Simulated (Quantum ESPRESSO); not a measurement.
Wanted: an ASE script for a Quantum ESPRESSO 7.5 run.

```yaml
Task: single point
Functional: PBE
Dispersion: rVV10
Potentials_or_basis: GBRV 1.5 PBEsol
Cutoff: 612 eV
Density_cutoff: 4898 eV
k_mesh: 10 × 10 × 5
Occupations: cold, width 0.1 eV
Spin: no spin polarisation
rVV10_parameter_b: 6.3
Mixing_beta: 0.5
Most_SCF_iterations: 120
SCF_threshold: 8e-10 Ry
```

The structure of AlGaN2 lies in AlGaN2.cif:

```cif
data_AlGaN2
_cell_length_a 3.14528264
_cell_length_b 3.14528264
_cell_length_c 5.09689373
_cell_angle_alpha 90.00000000
_cell_angle_beta 90.00000000
_cell_angle_gamma 119.99999998
_space_group_name_H-M_alt 'P1'
_space_group_name_Hall 'P 1'
_space_group_IT_number 1
loop_
_space_group_symop_operation_xyz
'x,y,z'
loop_
_atom_site_label
_atom_site_type_symbol
_atom_site_symmetry_multiplicity
_atom_site_Wyckoff_symbol
_atom_site_fract_x
_atom_site_fract_y
_atom_site_fract_z
_atom_site_occupancy
Al1 Al 1 a 0.9729713000 0.9752773300 0.9840751400 1
Ga1 Ga 1 a 0.6396379700 0.3086106600 0.4819855800 1
N1 N 1 a 0.6396379700 0.3086106600 0.0966150100 1
N2 N 1 a 0.0810860900 0.0741680200 0.6737242800 1
```

The cell comes from a database or a generator and needn't be the stable form of this composition.

One way to write it, as run:

run.py

```python
import numpy as np
from ase.calculators.espresso import Espresso, EspressoProfile
from ase.io import read

atoms = read('AlGaN2.cif')

input_data = {
    'control': {'calculation': 'scf', 'prefix': 'pwscf', 'outdir': './tmp', 'tprnfor': True, 'tstress': True, 'disk_io': 'nowf'},
    'system': {'ecutwfc': 45.0, 'ecutrho': 360.0, 'nbnd': 24, 'input_dft': 'sla+pw+pbx+pbc+vv10', 'occupations': 'smearing', 'smearing': 'mv', 'degauss': 0.00734986},
    'electrons': {'conv_thr': 8e-10, 'electron_maxstep': 120, 'mixing_beta': 0.5},
}
pseudopotentials = {'Ga': 'ga_pbesol_v1.4.uspp.F.UPF', 'Al': 'al_pbesol_v1.uspp.F.UPF', 'N': 'n_pbesol_v1.2.uspp.F.UPF'}
profile = EspressoProfile(command='pw.x', pseudo_dir='pseudo')
dft = Espresso(profile=profile, input_data=input_data, pseudopotentials=pseudopotentials, kpts=(10, 10, 5), koffset=(0, 0, 0))
atoms.calc = dft

print(f'energy {atoms.get_potential_energy():.8f} eV')
print('forces (eV/A)')
print(np.round(atoms.get_forces(), 6))
print('stress (eV/A^3, Voigt)')
print(np.round(atoms.get_stress(), 8))
print(f'Fermi level {dft.get_fermi_level():.4f} eV')
```

Potentials or basis: GBRV 1.5 PBEsol.

Command:

```sh
$ OMP_NUM_THREADS=1 python run.py
```

Results of the run:

```
Pressure               : 13.7 GPa
Largest force          : 8.729 eV/Å
Band gap on the k mesh : 2.07 eV, direct
```

Caveat: the potentials were made for another functional, which shifts forces and pressure; rVV10's parameter b was fitted to another functional; this smearing can shift energies of a crystal with a gap.

Run time: 74 s on 1 thread of Intel(R) Xeon(R) 6975P-C (Granite Rapids), with other jobs on the host, peak memory 0.31 GiB.
